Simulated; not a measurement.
Relaxation of WN

Theory: DFT r2SCAN, scalar-relativistic, plane waves, PAW. Settings: 500 eV cutoff, 6×6×6 k-mesh, Gaussian smearing of 0.10 eV, no spin polarisation.

What was changed: 8 of 8 Ta sites taken by W, cell and atoms relaxed.

Spin–orbit coupling is left out, which can shift energies with elements as heavy as these.

Command:

```bash
dft run input.yaml --threads 2 --pin off --max-ram 5120MiB --backend cpu --events-out ev --progress --plain --runs-dir out
```

Input:

```yaml
crystal:
  lattice:
    - [0.0, 0.0, 5.7762012191]
    - [5.707355249, 0.0, 0.0]
    - [-2.8536776245, 4.942714634, 0.0]
  atoms:
    - { symbol: W, position: [0.25, 0.1666666667, 0.3333333333] }
    - { symbol: W, position: [0.75, 0.1666666667, 0.3333333333] }
    - { symbol: W, position: [0.25, 0.1666666667, 0.8333333333] }
    - { symbol: W, position: [0.75, 0.1666666667, 0.8333333333] }
    - { symbol: W, position: [0.25, 0.6666666667, 0.3333333333] }
    - { symbol: W, position: [0.75, 0.6666666667, 0.3333333333] }
    - { symbol: W, position: [0.25, 0.6666666667, 0.8333333333] }
    - { symbol: W, position: [0.75, 0.6666666667, 0.8333333333] }
    - { symbol: "N", position: [0.0, 0.5, 0.5] }
    - { symbol: "N", position: [0.5, 0.5, 0.5] }
    - { symbol: "N", position: [0.0, 0.5, 0.0] }
    - { symbol: "N", position: [0.5, 0.5, 0.0] }
    - { symbol: "N", position: [0.0, 0.0, 0.5] }
    - { symbol: "N", position: [0.5, 0.0, 0.5] }
    - { symbol: "N", position: [0.0, 0.0, 0.0] }
    - { symbol: "N", position: [0.5, 0.0, 0.0] }
basis:
  ecutwfc: 500
kpoints:
  mp_grid: { grid: [6, 6, 6] }
hamiltonian:
  xc: r2scan
scf:
  occupations: { method: gaussian, width: 0.1 }
output:
  forces: true
  stress: true
  eigenvalues: true
relax:
  adjacent_minimum: "off"
  f_tol: 0.015
  max_steps: 60
  cell: { stress_tol: 0.15 }
```

F is the free energy. Steps run on the plane waves of an earlier cell, but the last one, and at times one on the way, on a freshly chosen basis, so a repeated geometry can differ a little in energy.

Steps:

```csv
step,F − F(1) (eV),largest force component (eV/Å),V (Å³/atom),P (GPa)
1,0.0000,0.000,10.184,-0.02
2,-0.0012,0.000,10.166,0.48
3,-0.0024,0.000,10.184,-0.14
4,-0.0024,0.000,10.181,-0.01
5,-0.0025,0.000,10.181,-0.01
```

Relaxed structure:

```
CELL_PARAMETERS angstrom
0.00000 0.00000 5.79319
5.69800 0.00000 0.00000
-2.84900 4.93462 0.00000
ATOMIC_POSITIONS crystal
W 0.25000 0.16667 0.33333
W 0.75000 0.16667 0.33333
W 0.25000 0.16667 0.83333
W 0.75000 0.16667 0.83333
W 0.25000 0.66667 0.33333
W 0.75000 0.66667 0.33333
W 0.25000 0.66667 0.83333
W 0.75000 0.66667 0.83333
N 0.00000 0.50000 0.50000
N 0.50000 0.50000 0.50000
N 0.00000 0.50000 0.00000
N 0.50000 0.50000 0.00000
N 0.00000 0.00000 0.50000
N 0.50000 0.00000 0.50000
N 0.00000 0.00000 0.00000
N 0.50000 0.00000 0.00000
```

The structure is hexagonal, space group P-6m2 (No. 187). Conventional cell: a = 2.849 Å, b = 2.849 Å, c = 2.897 Å, α = 90.00°, β = 90.00°, γ = 120.00°. Around W (site symmetry -6m2) lie 6 N at 2.19 Å. N (site symmetry -6m2) is surrounded by 6 W at 2.19 Å.

The run converged. The run took 93 s on 2 threads of Intel(R) Xeon(R) 6975P-C (Granite Rapids), on a shared host, peak memory 1 GiB.